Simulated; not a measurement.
# Property card for NiCl2

Level of theory: DFT PBE+D3(BJ), scalar-relativistic, plane waves, PAW.

Cutoff 420 eV; k points 9×9×9 on the computed 3-atom cell (Γ-centred); Gaussian smearing, width 0.02 eV; collinear spin from starting moments 1.62 0.23 0.23 μB.

The structure is relaxed at this level of theory with its symmetry kept. Whether it is the stable form of this composition wasn't checked.

The structure is trigonal, space group R-3m (No. 166). Conventional cell: a = 3.452 Å, b = 3.452 Å, c = 17.191 Å, α = 90.00°, β = 90.00°, γ = 120.00°. Ni (site symmetry -3m) has 6 Cl at 2.39 Å as nearest neighbours. Around Cl (site symmetry 3m) lie 3 Ni at 2.39 Å.

```
Volume per atom                                                                                                                             : 19.71 Å³
Kohn–Sham band gap                                                                                                                          : 1.04 eV, indirect from T to (0.260, 0.260, -0.500)
Löwdin character of the top 1 eV of the valence band                                                                                        : Ni 3d 71 %, Cl 3p 28 %
Löwdin character of the lowest 1 eV of the conduction band                                                                                  : Ni 3d 70 %, Cl 3p 28 % (semilocal functionals without a Hubbard U place empty 3d levels too low)
Electron masses at the edge by Cartesian direction of the standard setting (m_e; degenerate bands sorted by energy; no spin-orbit coupling) : x: 1.4; y: 0.93; z: 1.7
Hole masses at the edge by Cartesian direction of the standard setting (m_e; degenerate bands sorted by energy; no spin-orbit coupling)     : x: 2.4, 0.53; y: 2.4, 0.53; z: 8.0, 8.0
Electronic dielectric constant xx, yy, zz of the standard setting (independent particles)                                                   : 6.0, 6.0, 4.8
Bader charges (e)                                                                                                                           : Ni (1 in the cell) 0.97, Cl (2 in the cell) -0.49
Total moment                                                                                                                                : 2.00 μB per cell
Site moments (μB; atoms counted from 1 over the whole cell)                                                                                 : Ni (atom 1) 1.47, Cl (atom 2) 0.21, Cl (atom 3) 0.21
```

An odd mesh misses points on the zone edge, so a gap read on it can be too wide.

Only this magnetic start was tried.

Run times: 11 of the runs behind this (inputs of 3 atoms) took 10 s to 4.7 min of wall time each (median 58 s), on one thread of Arm Neoverse V1. Among them: PBE+D3(BJ) fixed-volume relaxation (7 runs), 50 to 88 s each; PBE+D3(BJ) cell relaxation, 81 s. Launch command: `dft run input.yaml --threads 1 --pin off --max-ram 2560MiB --backend cpu --events-out ev --progress --plain --runs-dir out`. The times give a sense of scale, and aren't a controlled comparison. The hosts were shared, and the program was a development build.
